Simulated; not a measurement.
## Stiffness of MnSe from strained cells

```xyz
2
Lattice="0.0000 2.9605 2.9605 2.9605 0.0000 2.9605 2.9605 2.9605 0.0000" Properties=species:S:1:pos:R:3 pbc="T T T"
Mn    0.0000    0.0000    0.0000
Se    4.4408    4.4408    4.4408
```

Atoms are numbered in the order listed.

Structure from Materials Project entry mp-2293 (possibly hypothetical), not relaxed further.

Other magnetic orders may lie lower; this is the state that the run reached.

Method: DFT, LDA, all-electron LAPW, scalar-relativistic.

Sampling and basis: a Γ-centred 10×10×10 k mesh, Fermi–Dirac smearing of 0.08 eV, basis error target 0.5 meV/atom, spin-polarised from start moments Mn1 4 μB.

The unstrained cell is at -4.95 GPa. Large strains and very small stresses are left out. Each strain is applied once, with fractional coordinates held (clamped ions), and σ below is the change of stress, positive in tension. One finite strain gives stress–strain coefficients at this pressure with an error of the order of the strain times third-order constants, a few per cent for each per cent of strain. In a metal the k mesh adds noise of tens of per cent to soft shears.

(1) Estimate the stiffness probed by this change, and the stress that it gives: z strained by +1.5 % at fixed volume.

(2) Estimate the stiffness probed by this change, and the stress that it gives: equal xy, yz and zx engineering shear strains of +1 %.

## Answers

(1) σzz − σxx = 0.49 GPa and εzz − εxx = 0.0224, so C11 − C12 = (σzz − σxx)/(εzz − εxx) = 22 GPa.

(2) σxy = 0.34 GPa and γxy = 2εxy = 0.0100, so C44 (clamped ions) = σxy/γxy = 34 GPa.

Timing: 3 timed runs behind this (inputs of 2 atoms) needed 95 s to 2.7 min of wall time each, on one thread (processor not recorded). The program was a development build.
